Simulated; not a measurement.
Crystal: VS2.

```
CELL_PARAMETERS angstrom
3.26967 0.00000 0.00000
-1.63483 2.83161 0.00000
0.00000 0.00000 5.93307
ATOMIC_POSITIONS crystal
V 0.00000 0.00000 0.00000
S 0.33333 0.66667 0.23938
S 0.66667 0.33333 0.76062
```

The cell is a database's computed one.

Program: an electronic-structure code. Alike in all runs: task band structure; potentials or basis built-in PAW; spin collinear, ferromagnetic start; cell as given; k mesh 9 × 9 × 5; cutoff (eV) 420; smearing fermi-dirac 0.05 eV.

**Question.** Order these runs on this cell by their pressure, lowest first.
A. level PBEsol
B. level LDA
C. level PBE

**Answer.** B (-8.5 GPa), A (-5.3 GPa), C (-0.7 GPa).

Caveats: the PAW data sets come from PBE, with cores solved anew for the run's functional, which leaves a small shift of forces and pressure (some runs); this functional lacks dispersion, which binds the layers, so the pressure and a relaxed spacing across them are unreliable (some runs).

Run times: 3 timed runs behind this (inputs of 3 atoms) needed 6.3 to 8.1 s of wall time each, on 2 threads of Intel Xeon Platinum 8175M (Skylake/Cascade Lake). The hosts were shared, so the times are rough. The program was a development build.
